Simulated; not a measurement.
# Taking H out of ZrH₂

Theory: DFT PBE, scalar-relativistic, plane waves, PAW.

Plane waves to 420 eV, a k mesh through Γ of 12×12×12 on the computed 3-atom cell and Gaussian smearing (0.10 eV); no spin polarisation for the host; each changed cell takes a mesh and smearing chosen by its own gap and starts from the host's moments or customary ones, or runs without spin. Cells and atoms are relaxed to the nearest stationary point that keeps the symmetry of their start (forces under 0.02 to 0.04 eV/Å, stress under 0.1 to 0.2 GPa); energies are at zero smearing, without zero-point or thermal terms.

Relaxed ZrH₂ (gap on the mesh 0 eV):

```xyz
3
Lattice="0.0000 2.4041 2.4041 2.4041 0.0000 2.4041 2.4041 2.4041 0.0000" Properties=species:S:1:pos:R:3 pbc="T T T"
Zr    0.0000    0.0000    0.0000
H     3.6061    3.6061    3.6061
H     1.2020    1.2020    1.2020
```

Cases, by atom numbers of the cell above: (1) atoms 2, 3 removed; (2) atom 3 removed.

Question: Give for each case the energy to move one H into half an H2 molecule and the change of the cell.

Answer:
```csv
case,formula,energy per H (eV),ΔV (%),principal strains (%),space group,gap (eV)
1,Zr,0.87,-16.6,-5.9 -5.9 -5.9,Fm-3m,0
2,ZrH,1.03,-3.3,-1.1 -1.1 -1.1,F-43m,0
```

Step by step, from the lower of at most two arrangements at each filling: 1.00 → 0.50 costs 1.03 eV per H; 0.50 → 0.00 costs 0.71 eV per H. Where a step costs less than the one before it, this arrangement lies above the line between its neighbours; others weren't tried.

Emptied cells are the nearest stationary points that keep their symmetry and need not be the stable phases of those compositions.

Cost: 3 runs of about 0.096 core-minutes in all, on AMD EPYC 9B45 (Zen 5) (shared hosts).